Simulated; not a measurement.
Runs of the unnamed code on HBr. The typed cell holds 2 atoms: a = 3.354 Å, b = 4.373 Å, c = 4.573 Å, α = 81.92°, β = 68.49°, γ = 67.45°. The cell comes from a database or a generator and needn't be the stable form of this composition.

| task | level | cell | k mesh | cutoff (eV) | smearing | basis error allowed | mesh quality | gap on the mesh (eV) | pressure (GPa) | largest force (eV/Å) |
| --- | --- | --- | --- | --- | --- | --- | --- | --- | --- | --- |
| phonons | PBEsol+D4 | as given | 7 × 5 × 5 | 420 | gaussian 0.05 eV | 0.001 eV/atom | not flagged | (b) | - | 0.68 |
| single point | PBE | as given | 9 × 7 × 6 | 395 | gaussian 0.02 eV | 0.001 eV/atom | not flagged | 1.55 | 0.3 | 0.68 |
| single point | RPBE | the cell as VASP's run set it | 9 × 7 × 6 | 395 | gaussian 0.1 eV | 0.001 eV/atom | not flagged | 1.54 | 0.9 | 0.72 |
| single point | LDA | the cell as VASP's run set it | 9 × 7 × 6 | 392 | gaussian 0.02 eV | 0.001 eV/atom | not flagged | 1.64 | -0.8 | 0.56 |
| single point | PBE | as given | 4 × 3 × 2 | 356 | fermi-dirac 0.04 eV | 0.002 eV/atom | coarse | 1.53 | 0.8 | (a) |
| single point | RPBE | as given | 9 × 7 × 6 | 395 | gaussian 0.1 eV | 0.001 eV/atom | not flagged | 1.54 | 0.9 | 0.72 |
| single point | LDA | as given | 9 × 7 × 6 | 392 | gaussian 0.02 eV | 0.001 eV/atom | not flagged | 1.64 | -0.8 | 0.56 |

Alike in all rows: potentials or basis all-electron LAPW, scalar-relativistic; no spin polarisation.

Question: Estimate the missing entries.

Answer: (a) 1.25; (b) 1.61.

Caveats: some runs use coarse meshes; an odd mesh through Γ misses points on the zone boundary, where band edges often lie; some modes are imaginary (some runs); forces of over 1 eV/Å show positions far from the minimum, so gaps and moduli don't describe the material at rest (some runs).

A k mesh can miss the band edges, and the runs leave out spin-orbit coupling on Br.

Wall time of the runs: PBE single point (2 runs, 2 atoms), 7.9 to 99 s each; LDA single point (2 runs, 2 atoms), 99 s to 1.7 min each; RPBE single point (2 runs, 2 atoms), 93 s to 1.9 min each; PBEsol+D4 phonon run, 7.2 min. They ran on one thread of Intel Xeon at 2.7 GHz. Launch command: `dft run input.yaml --threads 1 --pin off --max-ram 3072MiB --backend cpu --events-out ev --progress --plain --runs-dir out`. This isn't a like-for-like benchmark. The hosts were shared, so the times are rough. The unnamed code was a development build.
